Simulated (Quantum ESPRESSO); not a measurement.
# TlF (P1) in Quantum ESPRESSO: reference runs

Aim: a first look at TlF with PBE, on the cell as given.

Everything below comes from runs of Quantum ESPRESSO 7.5. Logs are shortened: lines on timing, memory, paths and dates and some standing lists are left out, and cuts for length are marked.

### Step 1. The crystal as given

The typed cell holds 2 atoms: a = 4.057 Å, b = 4.057 Å, c = 4.057 Å, α = 124.61°, β = 124.61°, γ = 82.18°.

### Step 2. Single point, PBE

Contents of pw.in:

```
&CONTROL
  calculation = 'scf'
  prefix = 'pwscf'
  outdir = './tmp'
  pseudo_dir = './pseudo'
  tprnfor = .true.
  tstress = .true.
  disk_io = 'low'
/
&SYSTEM
  ibrav = 0
  nat = 2
  ntyp = 2
  ecutwfc = 55
  ecutrho = 440
  nbnd = 16
  occupations = 'smearing'
  smearing = 'fd'
  degauss = 0.00367493
/
&ELECTRONS
  conv_thr = 4d-10
  electron_maxstep = 120
  mixing_beta = 0.5
/
ATOMIC_SPECIES
Tl   204.3800 Tl_pbe_v1.2.uspp.F.UPF
F     18.9984 f_pbe_v1.4.uspp.F.UPF
CELL_PARAMETERS angstrom
  -1.8855000000    1.8855000000    3.0575000000
   1.8855000000   -1.8855000000    3.0575000000
   1.8855000000    1.8855000000   -3.0575000000
ATOMIC_POSITIONS crystal
Tl     0.0975855400    0.0131810300    0.1124718800
F      0.4024144600    0.4868189700    0.8875281200
K_POINTS automatic
8 8 10 0 0 0
```

Contents of pp_density.in:

```
&INPUTPP
  prefix = 'pwscf'
  outdir = './tmp'
  filplot = 'density.dat'
  plot_num = 0
/
&PLOT
  nfile = 1
  filepp(1) = 'density.dat'
  iflag = 3
  output_format = 6
  fileout = 'density.cube'
/
```

Contents of pp_potential.in:

```
&INPUTPP
  prefix = 'pwscf'
  outdir = './tmp'
  filplot = 'potential.dat'
  plot_num = 11
/
&PLOT
  nfile = 1
  filepp(1) = 'potential.dat'
  iflag = 3
  output_format = 6
  fileout = 'potential.cube'
/
```

Potentials or basis: SSSP 1.3 efficiency PBE.

On the command line:

```sh
$ OMP_NUM_THREADS=1 pw.x -in pw.in > pw.out
$ OMP_NUM_THREADS=1 pp.x -in pp_density.in > pp_density.out
$ OMP_NUM_THREADS=1 pp.x -in pp_potential.in > pp_potential.out
```

pw.out:

```text
This program is part of the open-source Quantum ESPRESSO suite
     for quantum simulation of materials; please cite
[... 6 lines left out ...]
     --------------------
     sticks:   dense  smooth     PW     G-vecs:    dense   smooth      PW
     Sum        2035    1021    355                45731    16135    3349

     Using Slab Decomposition

     bravais-lattice index     =            0
     lattice parameter (alat)  =       7.6665  a.u.
     unit-cell volume          =     293.4108 (a.u.)^3
     number of atoms/cell      =            2
     number of atomic types    =            2
     number of electrons       =        20.00
     number of Kohn-Sham states=           16
     kinetic-energy cutoff     =      55.0000  Ry
     charge density cutoff     =     440.0000  Ry
     scf convergence threshold =      4.0E-10
     mixing beta               =       0.5000
     number of iterations used =            8  plain     mixing
     Exchange-correlation=  SLA  PW   PBX  PBC
                           (   1   4   3   4   0   0   0)

     celldm(1)=   7.666451  celldm(2)=   0.000000  celldm(3)=   0.000000
     celldm(4)=   0.000000  celldm(5)=   0.000000  celldm(6)=   0.000000

     crystal axes: (cart. coord. in units of alat)
               a(1) = (  -0.464762   0.464762   0.753652 )
               a(2) = (   0.464762  -0.464762   0.753652 )
               a(3) = (   0.464762   0.464762  -0.753652 )

     reciprocal axes: (cart. coord. in units 2 pi/alat)
               b(1) = (  0.000000  1.075818  0.663436 )
               b(2) = (  1.075818  0.000000  0.663436 )
               b(3) = (  1.075818  1.075818  0.000000 )

     PseudoPot. # 1 for Tl read from file:
     Tl_pbe_v1.2.uspp.F.UPF
     Pseudo is Ultrasoft + core correction, Zval = 13.0
     Generated by new atomic code, or converted to UPF format
     Using radial grid of  899 points,  6 beta functions with:
                l(1) =   0
                l(2) =   0
                l(3) =   1
                l(4) =   1
                l(5) =   2
                l(6) =   2
     Q(r) pseudized with  6 coefficients,  rinner =    1.100   1.100   1.100
                                                       1.100   1.100

     PseudoPot. # 2 for F  read from file:
     f_pbe_v1.4.uspp.F.UPF
     Pseudo is Ultrasoft, Zval =  7.0
     Generated by new atomic code, or converted to UPF format
     Using radial grid of  799 points,  4 beta functions with:
                l(1) =   0
                l(2) =   0
                l(3) =   1
                l(4) =   1
     Q(r) pseudized with  8 coefficients,  rinner =    0.950   0.950   0.950

     atomic species   valence    mass     pseudopotential
     Tl               13.00   204.38000     Tl( 1.00)
     F                 7.00    18.99840     F ( 1.00)

     No symmetry found

   Cartesian axes

     site n.     atom                  positions (alat units)
         1        Tl     tau(   1) = (   0.0130447   0.0915008  -0.0012852  )
         2        F      tau(   2) = (   0.4517178   0.3732617   0.0012852  )

     number of k points=  1072  Fermi-Dirac smearing, width (Ry)=  0.0037

     Number of k-points >= 100: set verbosity='high' to print them.

     Dense  grid:    45731 G-vectors     FFT dimensions: (  54,  54,  54)

     Smooth grid:    16135 G-vectors     FFT dimensions: (  40,  40,  40)

     Check: negative core charge=   -0.000002

     Initial potential from superposition of free atoms

     starting charge      19.9951, renormalised to      20.0000

     negative rho (up, down):  5.025E-02 0.000E+00
     Starting wfcs are   13 randomized atomic wfcs +    3 random wfcs

     Self-consistent Calculation

     iteration #  1     ecut=    55.00 Ry     beta= 0.50
     Davidson diagonalization with overlap
     ethr =  1.00E-02,  avg # of iterations =  6.5

     negative rho (up, down):  5.046E-02 0.000E+00

     total energy              =    -193.52226760 Ry
     estimated scf accuracy    <       0.28190737 Ry

     iteration #  2     ecut=    55.00 Ry     beta= 0.50
     Davidson diagonalization with overlap
     ethr =  1.41E-03,  avg # of iterations =  2.1

     negative rho (up, down):  5.052E-02 0.000E+00

     total energy              =    -193.60122865 Ry
     estimated scf accuracy    <       0.12991802 Ry

     iteration #  3     ecut=    55.00 Ry     beta= 0.50
     Davidson diagonalization with overlap
     ethr =  6.50E-04,  avg # of iterations =  2.1

     negative rho (up, down):  5.061E-02 0.000E+00

     total energy              =    -193.62612970 Ry
     estimated scf accuracy    <       0.00329921 Ry

     iteration #  4     ecut=    55.00 Ry     beta= 0.50
     Davidson diagonalization with overlap
     c_bands:  1 eigenvalues not converged
     ethr =  1.65E-05,  avg # of iterations =  6.9

     negative rho (up, down):  5.056E-02 0.000E+00

     total energy              =    -193.62675610 Ry
     estimated scf accuracy    <       0.00019384 Ry

     iteration #  5     ecut=    55.00 Ry     beta= 0.50
     Davidson diagonalization with overlap
     c_bands:  1 eigenvalues not converged
     ethr =  9.69E-07,  avg # of iterations =  3.5

     negative rho (up, down):  5.053E-02 0.000E+00

     total energy              =    -193.62683125 Ry
     estimated scf accuracy    <       0.00001028 Ry

     iteration #  6     ecut=    55.00 Ry     beta= 0.50
     Davidson diagonalization with overlap
     ethr =  5.14E-08,  avg # of iterations =  3.6

     negative rho (up, down):  5.054E-02 0.000E+00

     total energy              =    -193.62683753 Ry
     estimated scf accuracy    <       0.00000216 Ry

     iteration #  7     ecut=    55.00 Ry     beta= 0.50
     Davidson diagonalization with overlap
     ethr =  1.08E-08,  avg # of iterations =  2.1

     negative rho (up, down):  5.055E-02 0.000E+00

     total energy              =    -193.62683791 Ry
     estimated scf accuracy    <       0.00000028 Ry

     iteration #  8     ecut=    55.00 Ry     beta= 0.50
     Davidson diagonalization with overlap
     ethr =  1.41E-09,  avg # of iterations =  4.0

     negative rho (up, down):  5.055E-02 0.000E+00

     total energy              =    -193.62683808 Ry
     estimated scf accuracy    <       0.00000004 Ry

     iteration #  9     ecut=    55.00 Ry     beta= 0.50
     Davidson diagonalization with overlap
     ethr =  2.15E-10,  avg # of iterations =  2.2

     negative rho (up, down):  5.055E-02 0.000E+00

     total energy              =    -193.62683809 Ry
     estimated scf accuracy    <          2.6E-09 Ry

     iteration # 10     ecut=    55.00 Ry     beta= 0.50
     Davidson diagonalization with overlap
     ethr =  1.28E-11,  avg # of iterations =  4.4

     negative rho (up, down):  5.055E-02 0.000E+00

     total energy              =    -193.62683810 Ry
     estimated scf accuracy    <          4.8E-10 Ry

     iteration # 11     ecut=    55.00 Ry     beta= 0.50
     Davidson diagonalization with overlap
     ethr =  2.42E-12,  avg # of iterations =  2.0

     negative rho (up, down):  5.055E-02 0.000E+00

     End of self-consistent calculation

     Number of k-points >= 100: set verbosity='high' to print the bands.

     the Fermi energy is     7.0335 ev

!    total energy              =    -193.62683810 Ry
     estimated scf accuracy    <          7.2E-11 Ry
     smearing contrib. (-TS)   =      -0.00000000 Ry
     internal energy E=F+TS    =    -193.62683810 Ry

     The total energy is F=E-TS. E is the sum of the following terms:
     one-electron contribution =     -55.43274037 Ry
     hartree contribution      =      42.89530587 Ry
     xc contribution           =     -71.54607032 Ry
     ewald contribution        =    -109.54333328 Ry

     convergence has been achieved in  11 iterations

     negative rho (up, down):  5.055E-02 0.000E+00

     Forces acting on atoms (cartesian axes, Ry/au):

     atom    1 type  1   force =    -0.04182351   -0.08574211   -0.00067438
     atom    2 type  2   force =     0.04182351    0.08574211    0.00067438

     Total force =     0.134918     Total SCF correction =     0.000044

     Computing stress (Cartesian axis) and pressure

     negative rho (up, down):  5.055E-02 0.000E+00
          total   stress  (Ry/bohr**3)                   (kbar)     P=      126.60
   0.00164557   0.00031688   0.00000261          242.07       46.61        0.38
   0.00031688   0.00085888   0.00000595           46.61      126.35        0.87
   0.00000261   0.00000595   0.00007742            0.38        0.87       11.39

=------------------------------------------------------------------------------=
   JOB DONE.
=------------------------------------------------------------------------------=
```

pp_density.out:

```text
This program is part of the open-source Quantum ESPRESSO suite
     for quantum simulation of materials; please cite
         "P. Giannozzi et al., J. Phys.:Condens. Matter 21 395502 (2009);
         "P. Giannozzi et al., J. Phys.:Condens. Matter 29 465901 (2017);
         "P. Giannozzi et al., J. Chem. Phys. 152 154105 (2020);
     in publications or presentations arising from this work. More details at

     IMPORTANT: XC functional enforced from input :
     Exchange-correlation= PBE
                           (   1   4   3   4   0   0   0)
     Any further DFT definition will be discarded
     Please, verify this is what you really want

     G-vector sticks info
     --------------------
     sticks:   dense  smooth     PW     G-vecs:    dense   smooth      PW
     Sum        2035    1021    355                45731    16135    3349

     Using Slab Decomposition

     Check: negative core charge=   -0.000002

     negative rho (up, down):  5.055E-02 0.000E+00

     Calling punch_plot, plot_num =   0
     Writing data to file  density.dat
     Reading data from file  density.dat

     Writing data to be plotted to file density.cube
     Plot Type: 3D                     Output format: Gaussian cube

=------------------------------------------------------------------------------=
   JOB DONE.
=------------------------------------------------------------------------------=
```

pp_potential.out:

```text
This program is part of the open-source Quantum ESPRESSO suite
     for quantum simulation of materials; please cite
         "P. Giannozzi et al., J. Phys.:Condens. Matter 21 395502 (2009);
         "P. Giannozzi et al., J. Phys.:Condens. Matter 29 465901 (2017);
         "P. Giannozzi et al., J. Chem. Phys. 152 154105 (2020);
     in publications or presentations arising from this work. More details at

     IMPORTANT: XC functional enforced from input :
     Exchange-correlation= PBE
                           (   1   4   3   4   0   0   0)
     Any further DFT definition will be discarded
     Please, verify this is what you really want

     G-vector sticks info
     --------------------
     sticks:   dense  smooth     PW     G-vecs:    dense   smooth      PW
     Sum        2035    1021    355                45731    16135    3349

     Using Slab Decomposition

     Check: negative core charge=   -0.000002

     negative rho (up, down):  5.055E-02 0.000E+00

     Calling punch_plot, plot_num =  11
     Writing data to file  potential.dat
     Reading data from file  potential.dat

     Writing data to be plotted to file potential.cube
     Plot Type: 3D                     Output format: Gaussian cube

=------------------------------------------------------------------------------=
   JOB DONE.
=------------------------------------------------------------------------------=
```

It took 5 min on 1 thread of AMD EPYC 9R45 (Zen 5), shared host; peak memory 0.74 GiB.

What came out:

- Free energy: -2634.4273 eV
- Pressure: 12.7 GPa
- Largest force: 2.453 eV/Å
- Band gap on the k mesh: 1.93 eV, indirect (least direct gap 2.19 eV)

Forces on the atoms (eV/Å):
```
Tl  -1.075 -2.205 -0.017
F    1.075  2.205  0.017
```

Caveat: spin-orbit coupling is left out, which as a rule narrows the gap of such compounds by several tenths of an eV; forces of over 1 eV/Å show positions far from the minimum, so gaps and moduli don't describe the material at rest. A hybrid or GW would open this gap; PBE tends to underestimate it.
